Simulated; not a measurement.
ScCd under strain

Theory: DFT PBE, scalar-relativistic, plane waves, PAW. Settings: 420 eV cutoff, 12×12×12 k-mesh, Gaussian smearing of 0.10 eV, no spin polarisation.

The relaxed crystal:

```xyz
2
Lattice="3.5430 0.0000 0.0000 0.0000 3.5430 0.0000 0.0000 0.0000 3.5430" Properties=species:S:1:pos:R:3 pbc="T T T"
Sc    1.7715    1.7715    1.7715
Cd    0.0000    0.0000    0.0000
```

Deformation: c alone is stretched, the rest of the cell is held and the atoms relax, all within the symmetry that the strain leaves. Energies are extrapolated to zero smearing. Stress is positive in compression, on the Cartesian axes of the cell above.

| strain (%) | ΔE (meV/atom) | a (Å) | b (Å) | c (Å) | σxx (GPa) | σyy (GPa) | σzz (GPa) |
| --- | --- | --- | --- | --- | --- | --- | --- |
| -3.0 | 5.6 | 3.543 | 3.543 | 3.437 | 1.85 | 1.85 | 2.82 |
| -2.0 | 2.4 | 3.543 | 3.543 | 3.472 | 1.20 | 1.20 | 1.81 |
| -1.0 | 0.6 | 3.543 | 3.543 | 3.508 | 0.58 | 0.58 | 0.87 |
| +0.0 | 0.0 | 3.543 | 3.543 | 3.543 | -0.01 | -0.01 | -0.01 |
| +1.0 | 0.6 | 3.543 | 3.543 | 3.578 | -0.57 | -0.57 | -0.85 |
| +2.0 | 2.4 | 3.543 | 3.543 | 3.614 | -1.11 | -1.11 | -1.63 |
| +3.0 | 5.2 | 3.543 | 3.543 | 3.649 | -1.62 | -1.62 | -2.35 |

Run times: 7 of the runs behind this (PBE single point; inputs of 2 atoms) took 1.9 to 3.1 s of wall time each (median 1.9 s), on one thread (processor not recorded). The program was a development build.
